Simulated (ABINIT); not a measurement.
# CuO (Tenorite) (C2/c) in ABINIT: further runs

One crystal, CuO (Tenorite), is run at these levels: PBE; tasks: single point.

All numbers are computed with ABINIT 10.8.3 (patched build); they aren't measurements. Logs are shortened: lines on timing, memory, paths and dates and some standing lists are left out, and cuts for length are marked. The log counts tension as positive stress, the text compression.

## Step 1: The structure

It takes space group C2/c (No. 15, monoclinic). The conventional cell has a = 4.684 Å, b = 3.423 Å, c = 5.129 Å, α = 90.00°, β = 99.54°, γ = 90.00°. Cu (site symmetry -1) is surrounded by 4 O at 1.95 to 1.96 Å. O (site symmetry 2) is surrounded by 4 Cu at 1.95 to 1.96 Å.

## Step 2: Single point, PBE

run.abi reads:

```
# Pseudopotentials
pp_dirpath "./"
pseudos "Cu.upf, O.upf"

# Structure
acell 3*1.0
rprim
     4.4254551250    -3.2338883171     0.0000000000
     4.4254551250     3.2338883171     0.0000000000
    -1.6063190351     0.0000000000     9.5579879301
ntypat 2
znucl 29 8
natom 4
typat 1 1 2 2
xred
     0.5000000000     0.0000000000     0.5000000000
     0.0000000000     0.5000000000     0.0000000000
     0.4184000000     0.5816000000     0.7500000000
     0.5816000000     0.4184000000     0.2500000000
chkprim 0
chksymtnons 0
tolsym 1.0e-6

# Plane-wave basis
ecut 46.0

# k points
kptopt 1
ngkpt 8 8 4
nshiftk 1
shiftk 0.0 0.0 0.0

# Exchange and correlation
ixc 11

# Bands and occupations
nband 30
occopt 3
tsmear 0.05 eV

# SCF cycle
nstep 100
tolvrs 1.0e-10

# Output
iomode 3
prtwf 0
prteig 0
prtebands 0
prtden 1
prtvha 1
prtvclmb 1
prtpot 1
prtelf 1
```

Potentials or basis: PseudoDojo NC SR PBE v0.4.1 standard.

Command:

```bash
$ abinit run.abi > log 2>&1
```

run.abo:

```text
.Version 10.8.3 of ABINIT
 Symmetries : space group C2/c (# 15); Bravais mC (1-face-center monocl.)
================================================================================
 Values of the parameters that define the memory need of the present run
     intxc =       0    ionmov =       0      iscf =       7    lmnmax =       6
     lnmax =       6     mgfft =      60  mpssoang =       3    mqgrid =    3001
     natom =       4  nloc_mem =       1    nspden =       1   nspinor =       1
    nsppol =       1      nsym =       4    n1xccc =    2501    ntypat =       2
    occopt =       3   xclevel =       2
       mpw =        4097          nfft =       77760          nkpt =          78
================================================================================
================================================================================

--------------------------------------------------------------------------------
------------- Echo of variables that govern the present computation ------------
--------------------------------------------------------------------------------
 -outvars: echo values of preprocessed input variables --------
            acell      1.0000000000E+00  1.0000000000E+00  1.0000000000E+00 Bohr
              amu      6.35460000E+01  1.59994000E+01
          chkprim           0
      chksymtnons           0
             ecut      4.60000000E+01 Hartree
                       outvar_i_n : Printing only first  50 k-points.
              ixc          11
                       outvar_i_n : Printing only first  50 k-points.
         kptrlatt        8    0    0      0    8    0      0    0    4
          kptrlen      3.87681094E+01
            natom           4
            nband          30
            ngfft          36      36      60
             nkpt          78
            nstep         100
             nsym           4
           ntypat           2
                       prtocc : prtvol=0, do not print more k-points.
           occopt           3
        prtebands           0
           prteig           0
           prtelf           1
           prtpot           1
         prtvclmb           1
           prtvha           1
            prtwf           0
            rprim      4.4254551250E+00 -3.2338883171E+00  0.0000000000E+00
                       4.4254551250E+00  3.2338883171E+00  0.0000000000E+00
                      -1.6063190351E+00  0.0000000000E+00  9.5579879301E+00
          spgroup          15
           tolsym      1.00000000E-06
           tolvrs      1.00000000E-10
           tsmear      1.83746611E-03 Hartree
            typat      1  1  2  2
                       outvars : Printing only first  50 k-points.
           xangst      7.4591128610E-01 -8.5564999943E-01  2.5289346956E+00
                       1.1709249992E+00  8.5564999943E-01  0.0000000000E+00
                       1.7043294288E+00  2.7928415981E-01  3.7934020434E+00
                       2.1293431419E+00 -2.7928415981E-01  1.2644673478E+00
            xcart      1.4095680449E+00 -1.6169441585E+00  4.7789939650E+00
                       2.2127275625E+00  1.6169441585E+00  0.0000000000E+00
                       3.2207158487E+00  5.2777057335E-01  7.1684909476E+00
                       4.0238753662E+00 -5.2777057335E-01  2.3894969825E+00
             xred      5.0000000000E-01 -1.0728731168E-17  5.0000000000E-01
                      -7.0879119052E-18  5.0000000000E-01  0.0000000000E+00
                       4.1840000000E-01  5.8160000000E-01  7.5000000000E-01
                       5.8160000000E-01  4.1840000000E-01  2.5000000000E-01
            znucl       29.00000    8.00000

================================================================================

 chkinp: Checking input parameters for consistency.

================================================================================
== DATASET  1 ==================================================================

--- !DatasetInfo
iteration_state: {dtset: 1, }
dimensions: {natom: 4, nkpt: 78, mband: 30, nsppol: 1, nspinor: 1, nspden: 1, mpw: 4097, }
cutoff_energies: {ecut:  46.0, pawecutdg:  -1.0, }
electrons: {nelect:   5.00000000E+01, charge:   0.00000000E+00, occopt:   3.00000000E+00, tsmear:   1.83746611E-03, }
meta: {optdriver: 0, ionmov: 0, optcell: 0, iscf: 7, paral_kgb: 0, }
...

 Exchange-correlation functional for the present dataset will be:
  GGA: Perdew-Burke-Ernzerhof functional - ixc=11
  J.P.Perdew, K.Burke, M.Ernzerhof, PRL 77, 3865 (1996)

 Real(R)+Recip(G) space primitive vectors, cartesian coordinates (Bohr,Bohr^-1):
 R(1)=  4.4254551 -3.2338883  0.0000000  G(1)=  0.1129827 -0.1546126  0.0189879
 R(2)=  4.4254551  3.2338883  0.0000000  G(2)=  0.1129827  0.1546126  0.0189879
 R(3)= -1.6063190  0.0000000  9.5579879  G(3)=  0.0000000  0.0000000  0.1046245
 Unit cell volume ucvol=  2.7357691E+02 bohr^3
[... 77 lines left out ...]
- [  0.00000000E+00,  -2.34006660E-04,   0.00000000E+00, ]
- [  3.38496698E-05,   0.00000000E+00,  -1.54477314E-04, ]
pressure_GPa:   5.5382E+00
xred      :
- [  5.0000E-01,  -1.0729E-17,   5.0000E-01, Cu]
- [ -7.0879E-18,   5.0000E-01,   0.0000E+00, Cu]
- [  4.1840E-01,   5.8160E-01,   7.5000E-01,  O]
- [  5.8160E-01,   4.1840E-01,   2.5000E-01,  O]
cartesian_forces: # hartree/bohr
- [ -0.00000000E+00,  -0.00000000E+00,  -0.00000000E+00, ]
- [ -0.00000000E+00,  -0.00000000E+00,  -0.00000000E+00, ]
- [ -9.03727509E-20,  -5.59389905E-03,  -1.69513714E-20, ]
- [  9.03727509E-20,   5.59389905E-03,   1.69513714E-20, ]
force_length_stats: {min:   0.00000000E+00, max:   5.59389905E-03, mean:   2.79694953E-03, }
...

 Integrated electronic density in atomic spheres:
 ------------------------------------------------
 Atom  Sphere_radius  Integrated_density
    1        2.00000         17.29870380
    2        2.00000         17.29870380
    3        2.00000          6.20339868
    4        2.00000          6.20339868
================================================================================

 ----iterations are completed or convergence reached----

 Mean square residual over all n,k,spin=   17.000E-08; max=  36.655E-05
 reduced coordinates (array xred) for    4 atoms
       0.500000000000     -0.000000000000      0.500000000000
      -0.000000000000      0.500000000000      0.000000000000
       0.418400000000      0.581600000000      0.750000000000
       0.581600000000      0.418400000000      0.250000000000
 rms dE/dt=  1.0444E-02; max dE/dt=  1.8090E-02; dE/dt below (all hartree)
    1       0.000000000000      0.000000000000      0.000000000000
    2       0.000000000000      0.000000000000      0.000000000000
    3      -0.018090044793      0.018090044793      0.000000000000
    4       0.018090044793     -0.018090044793      0.000000000000

 cartesian coordinates (angstrom) at end:
    1      0.74591128609860    -0.85564999942690     2.52893469563177
    2      1.17092499921757     0.85564999942690     0.00000000000000
    3      1.70432942875669     0.27928415981294     3.79340204344765
    4      2.12934314187566    -0.27928415981294     1.26446734781588

 cartesian forces (hartree/bohr) at end:
    1     -0.00000000000000    -0.00000000000000    -0.00000000000000
    2     -0.00000000000000    -0.00000000000000    -0.00000000000000
    3     -0.00000000000000    -0.00559389905250    -0.00000000000000
    4      0.00000000000000     0.00559389905250     0.00000000000000
 frms,max,avg= 2.2836997E-03 5.5938991E-03   0.000E+00  0.000E+00  0.000E+00 h/b

 cartesian forces (eV/Angstrom) at end:
    1     -0.00000000000000    -0.00000000000000    -0.00000000000000
    2     -0.00000000000000    -0.00000000000000    -0.00000000000000
    3     -0.00000000000000    -0.28764985472843    -0.00000000000000
    4      0.00000000000000     0.28764985472843     0.00000000000000
 frms,max,avg= 1.1743256E-01 2.8764985E-01   0.000E+00  0.000E+00  0.000E+00 e/A
 length scales=  1.000000000000  1.000000000000  1.000000000000 bohr
              =  0.529177210544  0.529177210544  0.529177210544 angstroms
 Fermi (or HOMO) energy (hartree) =   0.26018   Average Vxc (hartree)=  -0.45260
 Eigenvalues (hartree) for nkpt=  78  k points:
 kpt#   1, nband= 30, wtk=  0.00391, kpt=  0.0000  0.0000  0.0000 (reduced coord)
  -3.87632   -3.87630   -2.31738   -2.31736   -2.31594   -2.31564   -2.30059   -2.30057
  -0.47401   -0.42485   -0.04261    0.05346    0.06855    0.13958    0.14319    0.14334
   0.14917    0.15268    0.15893    0.16619    0.17457    0.18101    0.18339    0.20128
   0.26741    0.29402    0.32179    0.47984    0.55719    0.74947
      occupation numbers for kpt#   1
   2.00000    2.00000    2.00000    2.00000    2.00000    2.00000    2.00000    2.00000
   2.00000    2.00000    2.00000    2.00000    2.00000    2.00000    2.00000    2.00000
   2.00000    2.00000    2.00000    2.00000    2.00000    2.00000    2.00000    2.00000
   0.03842    0.00000    0.00000    0.00000    0.00000    0.00000
 prteigrs : prtvol=0 or 1, do not print more k-points.

--- !EnergyTerms
iteration_state     : {dtset: 1, }
comment             : Components of total free energy in Hartree
kinetic             :  1.96420205499776E+02
hartree             :  1.35480615299383E+02
xc                  : -5.49402538092606E+01
Ewald energy        : -2.48584466499543E+02
psp_core            :  1.01821978328697E+01
local_psp           : -3.78693008461111E+02
non_local_psp       : -7.20783287411055E+01
internal            : -4.12213038878991E+02
'-kT*entropy'       : -6.63211170316271E-04
total_energy        : -4.12213702090161E+02
total_energy_eV     : -1.12169062634611E+04
band_energy         : -4.08791665914002E+01
...

 Cartesian components of stress tensor (hartree/bohr^3)
  sigma(1 1)= -1.76234630E-04  sigma(3 2)=  0.00000000E+00
  sigma(2 2)= -2.34006660E-04  sigma(3 1)=  3.38496698E-05
  sigma(3 3)= -1.54477314E-04  sigma(2 1)=  0.00000000E+00

-Cartesian components of stress tensor (GPa)         [Pressure=  5.5382E+00 GPa]
- sigma(1 1)= -5.18500182E+00  sigma(3 2)=  0.00000000E+00
- sigma(2 2)= -6.88471364E+00  sigma(3 1)=  9.95891668E-01
- sigma(3 3)= -4.54487948E+00  sigma(2 1)=  0.00000000E+00

== END DATASET(S) ==============================================================
================================================================================

 -outvars: echo values of variables after computation  --------
            acell      1.0000000000E+00  1.0000000000E+00  1.0000000000E+00 Bohr
           etotal     -4.1221370209E+02
            fcart     -0.0000000000E+00 -0.0000000000E+00 -0.0000000000E+00
                      -0.0000000000E+00 -0.0000000000E+00 -0.0000000000E+00
                      -9.0372750889E-20 -5.5938990525E-03 -1.6951371400E-20
                       9.0372750889E-20  5.5938990525E-03  1.6951371400E-20
            rprim      4.4254551250E+00 -3.2338883171E+00  0.0000000000E+00
                       4.4254551250E+00  3.2338883171E+00  0.0000000000E+00
                      -1.6063190351E+00  0.0000000000E+00  9.5579879301E+00
           strten     -1.7623462991E-04 -2.3400666038E-04 -1.5447731361E-04
                       0.0000000000E+00  3.3849669781E-05  0.0000000000E+00
           xangst      7.4591128610E-01 -8.5564999943E-01  2.5289346956E+00
                       1.1709249992E+00  8.5564999943E-01  0.0000000000E+00
                       1.7043294288E+00  2.7928415981E-01  3.7934020434E+00
                       2.1293431419E+00 -2.7928415981E-01  1.2644673478E+00
             xred      5.0000000000E-01 -1.0728731168E-17  5.0000000000E-01
                      -7.0879119052E-18  5.0000000000E-01  0.0000000000E+00
                       4.1840000000E-01  5.8160000000E-01  7.5000000000E-01
                       5.8160000000E-01  4.1840000000E-01  2.5000000000E-01
 Calculation completed.
```

Wall time 6.8 min (1 thread of Arm Neoverse V1, shared host); peak memory 0.21 GiB.

What came out:

```
Free energy                                           : -11216.9063 eV
Pressure                                              : 5.5 GPa
Largest force                                         : 0.288 eV/Å
Band gap on the k mesh                                : none (metal or under the smearing width)
Valence electrons inside the program's atomic spheres : Cu 17.30; O 6.20
```

Forces on the atoms (eV/Å):
```
Cu   0.000  0.000  0.000
Cu   0.000  0.000  0.000
O    0.000 -0.288  0.000
O    0.000  0.288  0.000
```

Stress tensor (GPa, compression positive):
```
 5.18  0.00 -1.00
 0.00  6.88  0.00
-1.00  0.00  4.54
```

Caveat: the run has no spin polarisation; semilocal functionals often make such compounds metallic where correlation or magnetic order opens a gap, which also shifts bond lengths.

## Step 3: Single point, PBE

Edit run.abi of step 2 so:

```diff
@@ -24,3 +24,3 @@
 # Plane-wave basis
-ecut 46.0
+ecut 52.0
```

Potentials or basis: PseudoDojo NC SR PBE v0.4 stringent.

Command:

```bash
$ abinit run.abi > log 2>&1
```

run.abo:

```text
.Version 10.8.3 of ABINIT
 Symmetries : space group C2/c (# 15); Bravais mC (1-face-center monocl.)
================================================================================
 Values of the parameters that define the memory need of the present run
     intxc =       0    ionmov =       0      iscf =       7    lmnmax =       6
     lnmax =       6     mgfft =      64  mpssoang =       3    mqgrid =    3103
     natom =       4  nloc_mem =       1    nspden =       1   nspinor =       1
    nsppol =       1      nsym =       4    n1xccc =    2501    ntypat =       2
    occopt =       3   xclevel =       2
       mpw =        4927          nfft =       82944          nkpt =          78
================================================================================
================================================================================

--------------------------------------------------------------------------------
------------- Echo of variables that govern the present computation ------------
--------------------------------------------------------------------------------
 -outvars: echo values of preprocessed input variables --------
            acell      1.0000000000E+00  1.0000000000E+00  1.0000000000E+00 Bohr
              amu      6.35460000E+01  1.59994000E+01
          chkprim           0
      chksymtnons           0
             ecut      5.20000000E+01 Hartree
                       outvar_i_n : Printing only first  50 k-points.
              ixc          11
                       outvar_i_n : Printing only first  50 k-points.
         kptrlatt        8    0    0      0    8    0      0    0    4
          kptrlen      3.87681094E+01
            natom           4
            nband          30
            ngfft          36      36      64
             nkpt          78
            nstep         100
             nsym           4
           ntypat           2
                       prtocc : prtvol=0, do not print more k-points.
           occopt           3
        prtebands           0
           prteig           0
           prtelf           1
           prtpot           1
         prtvclmb           1
           prtvha           1
            prtwf           0
            rprim      4.4254551250E+00 -3.2338883171E+00  0.0000000000E+00
[... 183 lines left out ...]
              =  0.529177210544  0.529177210544  0.529177210544 angstroms
 Fermi (or HOMO) energy (hartree) =   0.26112   Average Vxc (hartree)=  -0.45117
 Eigenvalues (hartree) for nkpt=  78  k points:
 kpt#   1, nband= 30, wtk=  0.00391, kpt=  0.0000  0.0000  0.0000 (reduced coord)
  -3.87580   -3.87578   -2.31634   -2.31632   -2.31503   -2.31472   -2.30014   -2.30012
  -0.47286   -0.42376   -0.04113    0.05465    0.06966    0.14018    0.14472    0.14479
   0.14947    0.15320    0.16048    0.16662    0.17496    0.18138    0.18366    0.20182
   0.26839    0.29503    0.32304    0.48118    0.55871    0.75085
      occupation numbers for kpt#   1
   2.00000    2.00000    2.00000    2.00000    2.00000    2.00000    2.00000    2.00000
   2.00000    2.00000    2.00000    2.00000    2.00000    2.00000    2.00000    2.00000
   2.00000    2.00000    2.00000    2.00000    2.00000    2.00000    2.00000    2.00000
   0.03754    0.00000    0.00000    0.00000    0.00000    0.00000
 prteigrs : prtvol=0 or 1, do not print more k-points.

--- !EnergyTerms
iteration_state     : {dtset: 1, }
comment             : Components of total free energy in Hartree
kinetic             :  2.07187409487530E+02
hartree             :  1.41611799382197E+02
xc                  : -5.66092789356890E+01
Ewald energy        : -2.48584466499543E+02
psp_core            :  9.74790060406286E+00
local_psp           : -3.94977660354571E+02
non_local_psp       : -7.80475301565179E+01
internal            : -4.19671826472531E+02
'-kT*entropy'       : -6.60860605894867E-04
total_energy        : -4.19672487333137E+02
total_energy_eV     : -1.14198701496336E+04
band_energy         : -4.08381719802045E+01
...

 Cartesian components of stress tensor (hartree/bohr^3)
  sigma(1 1)= -1.77489346E-04  sigma(3 2)=  0.00000000E+00
  sigma(2 2)= -2.33542590E-04  sigma(3 1)=  3.38637705E-05
  sigma(3 3)= -1.54990959E-04  sigma(2 1)=  0.00000000E+00

-Cartesian components of stress tensor (GPa)         [Pressure=  5.5510E+00 GPa]
- sigma(1 1)= -5.22191686E+00  sigma(3 2)=  0.00000000E+00
- sigma(2 2)= -6.87106023E+00  sigma(3 1)=  9.96306526E-01
- sigma(3 3)= -4.55999143E+00  sigma(2 1)=  0.00000000E+00

== END DATASET(S) ==============================================================
================================================================================

 -outvars: echo values of variables after computation  --------
            acell      1.0000000000E+00  1.0000000000E+00  1.0000000000E+00 Bohr
           etotal     -4.1967248733E+02
            fcart     -0.0000000000E+00 -0.0000000000E+00 -5.1583325221E-32
                      -0.0000000000E+00 -0.0000000000E+00 -5.1583325221E-32
                       2.5483655974E-19 -5.5309359076E-03  4.0254524923E-20
                      -2.5483655974E-19  5.5309359076E-03 -4.0254524923E-20
            rprim      4.4254551250E+00 -3.2338883171E+00  0.0000000000E+00
                       4.4254551250E+00  3.2338883171E+00  0.0000000000E+00
                      -1.6063190351E+00  0.0000000000E+00  9.5579879301E+00
           strten     -1.7748934648E-04 -2.3354259023E-04 -1.5499095854E-04
                       0.0000000000E+00  3.3863770519E-05  0.0000000000E+00
           xangst      7.4591128610E-01 -8.5564999943E-01  2.5289346956E+00
                       1.1709249992E+00  8.5564999943E-01  0.0000000000E+00
                       1.7043294288E+00  2.7928415981E-01  3.7934020434E+00
                       2.1293431419E+00 -2.7928415981E-01  1.2644673478E+00
             xred      5.0000000000E-01 -1.0728731168E-17  5.0000000000E-01
                      -7.0879119052E-18  5.0000000000E-01  0.0000000000E+00
                       4.1840000000E-01  5.8160000000E-01  7.5000000000E-01
                       5.8160000000E-01  4.1840000000E-01  2.5000000000E-01
 Calculation completed.
```

Wall time 8.6 min (1 thread of Arm Neoverse V1, shared host); peak memory 0.24 GiB.

What came out:

| Quantity | Value |
| --- | --- |
| Free energy | -11419.8701 eV |
| Pressure | 5.6 GPa |
| Largest force | 0.284 eV/Å |
| Band gap on the k mesh | none (metal or under the smearing width) |
| Valence electrons inside the program's atomic spheres | Cu 17.30; O 6.20 |

Forces in eV/Å, atoms in the order of the input:
```
Cu   0.000  0.000  0.000
Cu   0.000  0.000  0.000
O    0.000 -0.284  0.000
O    0.000  0.284  0.000
```

Caveat: the run has no spin polarisation; semilocal functionals often make such compounds metallic where correlation or magnetic order opens a gap, which also shifts bond lengths. With open d or f shells a metallic result of PBE can be an artefact of self-interaction; +U or a hybrid may open a gap.
